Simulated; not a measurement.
**TiO: do energies and stresses tell the same story?**

Theory: DFT PBE, scalar-relativistic, plane waves, PAW.

Settings: cutoff 420 eV, Γ-centred mesh 16×16×16 on the computed 2-atom cell, Gaussian smearing of 0.10 eV; no spin polarisation.

Relaxed cell: Fm-3m, a = 4.281 Å, b = 4.281 Å, c = 4.281 Å, α = 90.00°, β = 90.00°, γ = 90.00°, 2 atoms in the primitive cell.

Energies at zero smearing and pressures from the stress tensor, at volumes with shape and atoms relaxed:
```csv
V (Å³/atom),E − E(first) (meV/atom),P (GPa)
8.633,0.00,37.65
8.927,-57.90,25.77
9.221,-95.67,15.71
9.516,-116.41,7.19
9.810,-122.74,-0.04
10.104,-116.82,-6.17
10.398,-100.51,-11.38
10.791,-65.22,-17.12
```

Check P = −dE/dV between neighbouring volumes, and get the bulk modulus from the pressures alone.

With 1 eV/Å³ = 160.2 GPa:
| middle V (Å³/atom) | −ΔE/ΔV (GPa) | mean P (GPa) |
| --- | --- | --- |
| 8.780 | 31.519 | 31.711 |
| 9.074 | 20.565 | 20.740 |
| 9.368 | 11.289 | 11.452 |
| 9.663 | 3.448 | 3.578 |
| 9.957 | -3.222 | -3.105 |
| 10.251 | -8.883 | -8.779 |
| 10.595 | -14.408 | -14.252 |

The two differ by 0.19 GPa at most. The mean of two end pressures misses the average over a step by about ΔV² P″/12, up to 0.16 GPa here; with that taken off 0.05 GPa remains. The stress is the derivative of the free energy, not of the energy at zero smearing, and with free energies 0.01 GPa remains. Around V = 9.810 Å³/atom, the two neighbours give B = −V ΔP/ΔV = 9.810 × 13.37 / 0.589 = 222.8 GPa, against B0 = 222.0 GPa from the Birch–Murnaghan fit of the energies.

Spin polarisation was left out, and a magnetic state may lie lower.

A ferromagnetic start lost its moments in a first run, so spin was left out; other magnetic orders weren't tried.

Cost: 9 runs of about 0.5 core-minutes in all, on Intel Xeon 6975P-C (Granite Rapids) (shared hosts).